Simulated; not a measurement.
Energy ranking of Au structures

Theory: DFT PBEsol, scalar-relativistic, plane waves, PAW. All cells share a 420 eV cutoff and Γ-centred k meshes spaced at most 0.3 Å⁻¹ (0.19 for metals, 2π included).

Temperature and zero-point effects are left out. Only the structures computed here compete, so a lower one can exist. For metals, differences of a few meV/atom aren't resolved. Spin–orbit coupling is left out. No run is spin-polarised.

```
 #                    started from         space group  atoms  V (Å³/atom)  ΔE (meV/atom)  gap on mesh (eV)
 1                   database cell     Fm-3m (No. 225)      1         17.0              0              0.00
 2                        hcp type  P6_3/mmc (No. 194)      2         17.0              5              0.00
 3                       dhcp type  P6_3/mmc (No. 194)      4         17.0              5              0.00
 4              samarium (9R) type      R-3m (No. 166)      3         17.0              8              0.00
 5                   database cell       Cmcm (No. 63)      2         17.0             10              0.00
 6     alpha-gallium type, changed    I4/mmm (No. 139)      1         17.1             15              0.00
 7                   database cell     Im-3m (No. 229)      1         17.0             20              0.00
 8       lonsdaleite type, changed  P6_3/mmc (No. 194)      4         17.7             67              0.00
 9  black phosphorus type, changed       Fmmm (No. 69)      2         17.8             73              0.00
10                      omega type    P6/mmm (No. 191)      3         17.4             76              0.00
11           simple hexagonal type    P6/mmm (No. 191)      1         18.3            106              0.00
12        beta-tungsten (A15) type     Pm-3n (No. 223)      8         17.6            151              0.00
13                   beta-tin type  I4_1/amd (No. 141)      2         18.6            199              0.00
14               simple cubic type     Pm-3m (No. 221)      1         19.6            274              0.00
15                alpha-boron type      R-3m (No. 166)     12         24.1            559              0.00
16          graphite type, changed  P6_3/mmc (No. 194)      4         22.9            704              0.00
17                    diamond type     Fd-3m (No. 227)      2         27.4            943              0.00
```

The first two are tied within the noise. The first: Space group Fm-3m (No. 225), cubic, a = 4.083 Å. Around Au lie 12 Au at 2.89 Å.

Space group Fm-3m (No. 225). a = 4.083 Å, b = 4.083 Å, c = 4.083 Å, α = 90.00°, β = 90.00°, γ = 90.00°
| atom | site | symmetry | x | y | z |
| --- | --- | --- | --- | --- | --- |
| Au | 4a | m-3m | 0.0000 | 0.0000 | 0.0000 |

The second: Space group P6_3/mmc (No. 194), hexagonal, a = 2.862 Å, c = 4.801 Å. Au has 12 Au at 2.86–2.91 Å.

Timing: 32 of the runs behind this (PBEsol cell relaxation) needed 2.6 s to 4.6 min of wall time each (median 49 s), on 1 to 4 threads of various AMD EPYC, Arm Neoverse and Intel Xeon processors (where recorded). Some hosts were shared, so the times are rough. The program was a development build.
